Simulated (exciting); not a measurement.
# NbRu (Pm-3m) in exciting: a series of runs

The runs below take NbRu through band structure, optical spectrum, with LDA-HL, PBEsol.

All numbers are computed with exciting sodium; they aren't measurements. Logs are shortened: lines on timing, memory, paths and dates and some standing lists are left out, and cuts for length are marked.

## (1) The crystal as given

The structure is cubic, space group Pm-3m (No. 221). The conventional cell has a = 3.184 Å, b = 3.184 Å, c = 3.184 Å, α = 90.00°, β = 90.00°, γ = 90.00°. Around Ru (site symmetry m-3m) lie 8 Nb at 2.76 Å. Nb (site symmetry m-3m) has 8 Ru at 2.76 Å as nearest neighbours.

## (2) Band structure, LDA-HL (cell strained at random at fixed volume)

The input, input.xml:

```xml
<input>
  <title>NbRu</title>
  <structure speciespath="./" tshift="false">
    <crystal scale="6.0755516687">
      <basevect>0.999957547467 0.004658723921 -0.007949814709</basevect>
      <basevect>0.004658723921 0.985129754252 0.005167270697</basevect>
      <basevect>-0.007949814709 0.005167270697 0.986127874499</basevect>
    </crystal>
    <species speciesfile="Ru.xml" rmt="2.3">
      <atom coord="0.500000000000 0.500000000000 0.500000000000"/>
    </species>
    <species speciesfile="Nb.xml" rmt="2.3">
      <atom coord="0.000000000000 0.000000000000 0.000000000000"/>
    </species>
  </structure>
  <groundstate do="fromscratch" ngridk="7 7 7" rgkmax="8" gmaxvr="14" lmaxapw="10" lmaxmat="10" lmaxvr="8" stype="Fermi Dirac" swidth="0.005" nempty="18" ValenceRelativity="iora*" epsengy="1e-05" epspot="1e-05" maxscl="60" outputlevel="high">
    <libxc exchange="XC_LDA_X" correlation="XC_LDA_C_HL"/>
  </groundstate>
  <properties>
    <bandstructure>
      <plot1d>
        <path steps="80">
          <point coord="0 -0.5 0" label="X"/>
          <point coord="0 0 0" label="G"/>
          <point coord="-0.5 0 0" label="Y" breakafter="true"/>
          <point coord="-0.5 -0.5 0" label="L"/>
          <point coord="0 0 0" label="G"/>
          <point coord="0.5 0 -0.5" label="Z" breakafter="true"/>
          <point coord="0.5 -0.5 -0.5" label="N"/>
          <point coord="0 0 0" label="G"/>
          <point coord="0 0 -0.5" label="M" breakafter="true"/>
          <point coord="0 -0.5 -0.5" label="R"/>
          <point coord="0 0 0" label="G"/>
        </path>
      </plot1d>
    </bandstructure>
    <dos nwdos="300" winddos="-0.6 0.5" inttype="tetra" ngrdos="100" nsmdos="1"/>
  </properties>
</input>
```

Potentials or basis: all-electron LAPW+lo, shipped species files, valence relativity iora*.

Command:

```sh
OMP_NUM_THREADS=1 exciting_smp
```

INFO.OUT:

```text
================================================================================
EXCITING SODIUM started
[... 10 lines left out ...]

 Lattice vectors (cartesian) :
      6.0752937461      0.0283043179     -0.0482995100
      0.0283043179      5.9852067223      0.0313940201
     -0.0482995100      0.0313940201      5.9912708535

 Reciprocal lattice vectors (cartesian) :
      1.0343086668     -0.0049351652      0.0083640913
     -0.0049351652      1.0498382489     -0.0055408961
      0.0083640913     -0.0055408961      1.0488197568

 Unit cell volume                           :     217.8290896494
 Brillouin zone volume                      :       1.1387377776

 Species :    1 (Ru)
     parameters loaded from                 :    Ru.xml
     name                                   :    ruthenium
     nuclear charge                         :     -44.00000000
     electronic charge                      :      44.00000000
     atomic mass                            :  184239.33920000
     muffin-tin radius                      :       2.30000000
     # of radial points in muffin-tin       :     400

     atomic positions (lattice) :
       1 :   0.50000000  0.50000000  0.50000000

 Species :    2 (Nb)
     parameters loaded from                 :    Nb.xml
     name                                   :    niobium
     nuclear charge                         :     -41.00000000
     electronic charge                      :      41.00000000
     atomic mass                            :  169357.97030000
     muffin-tin radius                      :       2.30000000
     # of radial points in muffin-tin       :     400

     atomic positions (lattice) :
       1 :   0.00000000  0.00000000  0.00000000

 Total number of atoms per unit cell        :       2

 Spin treatment                             :    spin-unpolarised

 Number of Bravais lattice symmetries       :       2
 Number of crystal symmetries               :       2

 k-point grid                               :       7    7    7
 Total number of k-points                   :     172
 k-point set is reduced with crystal symmetries

 R^MT_min * |G+k|_max (rgkmax)              :       8.00000000
 Species with R^MT_min                      :       1 (Ru)
 Maximum |G+k| for APW functions            :       3.47826087
 Maximum |G| for potential and density      :      14.00000000
 Polynomial order for pseudochg. density    :       9

 G-vector grid sizes                        :      30    27    27
 Total number of G-vectors                  :   10085

 Maximum angular momentum used for
     APW functions                          :      10
     computing H and O matrix elements      :      10
     potential and density                  :       8
     inner part of muffin-tin               :       2

 Total nuclear charge                       :     -85.00000000
 Total electronic charge                    :      85.00000000
 Total core charge                          :      56.00000000
 Total valence charge                       :      29.00000000

 Effective Wigner radius, r_s               :       0.84892524

 Number of empty states                     :      18
 Total number of valence states             :      33

 Maximum Hamiltonian size                   :     193
 Maximum number of plane-waves              :     167
 Total number of local-orbitals             :      26

 Exchange-correlation type                  :     100
     libxc; exchange: Slater exchange; correlation: Hedin & Lundqvist (see libxc for references)

 Smearing scheme                            :    Fermi-Dirac
 Smearing width                             :       0.00500000

 Using multisecant Broyden potential mixing
[... 6 lines left out ...]
* Groundstate module started                                                   *
********************************************************************************
 Output level for this task is set to high

++++++++++++++++++++++++++++++++++++++++++++++++++++++++++++++++++++++++++++++++
[... 5 lines left out ...]
+ SCF iteration number :    1                                                  +
++++++++++++++++++++++++++++++++++++++++++++++++++++++++++++++++++++++++++++++++
 Total energy                               :     -8324.72082189
 _______________________________________________________________
 Fermi energy                               :         0.50506234
 Kinetic energy                             :      8668.69971019
 Coulomb energy                             :    -16749.79802152
 Exchange energy                            :      -235.94537396
 Correlation energy                         :        -7.67713660
 Sum of eigenvalues                         :     -4947.83797066
 Effective potential energy                 :    -13616.53768085
 Coulomb potential energy                   :    -13293.64903774
 xc potential energy                        :      -322.88864311
 Hartree energy                             :      2570.66537203
 Electron-nuclear energy                    :    -18434.97978180
 Nuclear-nuclear energy                     :      -885.48361175
 Madelung energy                            :    -10102.97350265
 Core-electron kinetic energy               :         0.00000000

 DOS at Fermi energy (states/Ha/cell)       :        63.38111818

 Electron charges :
     core                                   :        56.00000000
     core leakage                           :         0.00001021
     valence                                :        29.00000000
     interstitial                           :         5.01396143
     charge in muffin-tin spheres :
                  atom     1    Ru          :        41.95395102
                  atom     2    Nb          :        38.03208755
     total charge in muffin-tins            :        79.98603857
     total charge                           :        85.00000000

++++++++++++++++++++++++++++++++++++++++++++++++++++++++++++++++++++++++++++++++
+ SCF iteration number :    2                                                  +
++++++++++++++++++++++++++++++++++++++++++++++++++++++++++++++++++++++++++++++++
 Total energy                               :     -8334.76426172
 _______________________________________________________________
 Fermi energy                               :         0.48752532
 Kinetic energy                             :      8663.01349446
 Coulomb energy                             :    -16753.91473312
 Exchange energy                            :      -236.18039514
 Correlation energy                         :        -7.68262792
 Sum of eigenvalues                         :     -4952.37268472
 Effective potential energy                 :    -13615.38617918
 Coulomb potential energy                   :    -13292.17860417
 xc potential energy                        :      -323.20757502
 Hartree energy                             :      2576.25251720
 Electron-nuclear energy                    :    -18444.68363857
 Nuclear-nuclear energy                     :      -885.48361175
 Madelung energy                            :    -10107.82543103
 Core-electron kinetic energy               :         0.00000000

 DOS at Fermi energy (states/Ha/cell)       :        65.25376013

 Electron charges :
     core                                   :        56.00000000
     core leakage                           :         0.00000976
     valence                                :        29.00000000
     interstitial                           :         4.83614938
     charge in muffin-tin spheres :
                  atom     1    Ru          :        41.99669089
                  atom     2    Nb          :        38.16715973
     total charge in muffin-tins            :        80.16385062
     total charge                           :        85.00000000

 RMS change in effective potential (target) :  0.469603E-01  ( 0.100000E-04)
 Absolute change in total energy   (target) :   10.0434      ( 0.100000E-04)
 Charge distance                   (target) :  0.565801E-02  ( 0.100000E-04)
[... 430 lines left out ...]
 Electron charges :
     core                                   :        56.00000000
     core leakage                           :         0.00000956
     valence                                :        29.00000000
     interstitial                           :         4.63011955
     charge in muffin-tin spheres :
                  atom     1    Ru          :        42.04069992
                  atom     2    Nb          :        38.32918053
     total charge in muffin-tins            :        80.36988045
     total charge                           :        85.00000000

 RMS change in effective potential (target) :  0.269329E-07  ( 0.100000E-04)
 Absolute change in total energy   (target) :  0.630142E-05  ( 0.100000E-04)
 Charge distance                   (target) :  0.370733E-07  ( 0.100000E-04)

++++++++++++++++++++++++++++++++++++++++++++++++++++++++++++++++++++++++++++++++
+ SCF iteration number :   15                                                  +
++++++++++++++++++++++++++++++++++++++++++++++++++++++++++++++++++++++++++++++++
 Total energy                               :     -8343.63983328
 _______________________________________________________________
 Fermi energy                               :         0.45941748
 Kinetic energy                             :      8657.05318427
 Coulomb energy                             :    -16756.62241151
 Exchange energy                            :      -236.38242919
 Correlation energy                         :        -7.68817684
 Sum of eigenvalues                         :     -4956.33437536
 Effective potential energy                 :    -13613.38755963
 Coulomb potential energy                   :    -13289.90497080
 xc potential energy                        :      -323.48258883
 Hartree energy                             :      2581.23382896
 Electron-nuclear energy                    :    -18452.37262873
 Nuclear-nuclear energy                     :      -885.48361175
 Madelung energy                            :    -10111.66992611
 Core-electron kinetic energy               :         0.00000000

 DOS at Fermi energy (states/Ha/cell)       :        68.92983967

 Electron charges :
     core                                   :        56.00000000
     core leakage                           :         0.00000956
     valence                                :        29.00000000
     interstitial                           :         4.63011948
     charge in muffin-tin spheres :
                  atom     1    Ru          :        42.04069993
                  atom     2    Nb          :        38.32918059
     total charge in muffin-tins            :        80.36988052
     total charge                           :        85.00000000

 RMS change in effective potential (target) :  0.185692E-07  ( 0.100000E-04)
 Absolute change in total energy   (target) :  0.173041E-05  ( 0.100000E-04)
 Charge distance                   (target) :  0.273608E-08  ( 0.100000E-04)

++++++++++++++++++++++++++++++++++++++++++++++++++++++++++++++++++++++++++++++++
| Convergency criteria checked for the last 2 iterations                       +
| Convergence targets achieved. Performing final SCF iteration                 +
++++++++++++++++++++++++++++++++++++++++++++++++++++++++++++++++++++++++++++++++
 Total energy                               :     -8343.63983460
 _______________________________________________________________
 Fermi energy                               :         0.45941748
 Kinetic energy                             :      8657.05318354
 Coulomb energy                             :    -16756.62241207
 Exchange energy                            :      -236.38242923
 Correlation energy                         :        -7.68817684
 Sum of eigenvalues                         :     -4956.33437594
 Effective potential energy                 :    -13613.38755948
 Coulomb potential energy                   :    -13289.90497060
 xc potential energy                        :      -323.48258888
 Hartree energy                             :      2581.23382972
 Electron-nuclear energy                    :    -18452.37263004
 Nuclear-nuclear energy                     :      -885.48361175
 Madelung energy                            :    -10111.66992677
 Core-electron kinetic energy               :         0.00000000

 DOS at Fermi energy (states/Ha/cell)       :        68.92984166

 Electron charges :
     core                                   :        56.00000000
     core leakage                           :         0.00000956
     valence                                :        29.00000000
     interstitial                           :         4.63011946
     charge in muffin-tin spheres :
                  atom     1    Ru          :        42.04069987
                  atom     2    Nb          :        38.32918067
     total charge in muffin-tins            :        80.36988054
     total charge                           :        85.00000000

++++++++++++++++++++++++++++++++++++++++++++++++++++++++++++++++++++++++++++++++
[... 9 lines left out ...]
| EXCITING SODIUM stopped                                                      =
================================================================================
```

Run time: 3 min. Hardware: 1 thread of Arm Neoverse V1, shared host; peak memory 0.13 GiB.

What came out:

| Property | Result |
| --- | --- |
| Band gap on the k mesh | none (metal or under the smearing width) |
| All electrons inside the program's atomic spheres | Ru 42.04; Nb 38.33 (radii Ru 2.3, Nb 2.3 bohr) |
| Density of states at the Fermi level | 2.53 states/eV per cell |

Levels at the corners of the path, in eV from the Fermi level:
| point | band 11 | band 12 | band 13 | band 14 | band 15 | band 16 | band 17 | band 18 |
| --- | --- | --- | --- | --- | --- | --- | --- | --- |
| X | -3.62 | -2.21 | -2.16 | -2.08 | -1.22 | -0.29 | -0.15 | 1.12 |
| Γ | -5.56 | -2.36 | -2.18 | -2.05 | 0.79 | 0.98 | 3.34 | 3.41 |
| Y | -3.67 | -2.28 | -2.05 | -2.05 | -1.16 | -0.11 | -0.09 | 0.88 |
| L | -3.81 | -3.76 | -0.25 | 0.12 | 1.04 | 1.19 | 1.34 | 3.23 |
| Γ | -5.56 | -2.36 | -2.18 | -2.05 | 0.79 | 0.98 | 3.34 | 3.41 |
| Z | -3.82 | -3.73 | -0.25 | 0.10 | 0.98 | 1.23 | 1.32 | 3.22 |
| N | -3.28 | -2.86 | -2.78 | -2.70 | -0.17 | -0.09 | 3.33 | 3.45 |
| Γ | -5.56 | -2.36 | -2.18 | -2.05 | 0.79 | 0.98 | 3.34 | 3.41 |
| M | -3.63 | -2.22 | -2.15 | -2.07 | -1.22 | -0.28 | -0.14 | 1.10 |
| R | -3.95 | -3.90 | -0.16 | 0.25 | 1.13 | 1.30 | 1.55 | 3.33 |
| Γ | -5.56 | -2.36 | -2.18 | -2.05 | 0.79 | 0.98 | 3.34 | 3.41 |

States per cell in windows of 1 eV (zero at the Fermi level; states under -8 eV left out):
```csv
from (eV),total
-8.0,0.03
-7.0,0.16
-6.0,1.07
-5.0,2.92
-4.0,3.14
-3.0,3.13
-2.0,1.37
-1.0,1.07
0.0,3.75
1.0,2.02
2.0,1.78
3.0,1.08
4.0,0.68
5.0,0.59
6.0,0.54
7.0,0.50
```

(Continued in part 2 of 2.)
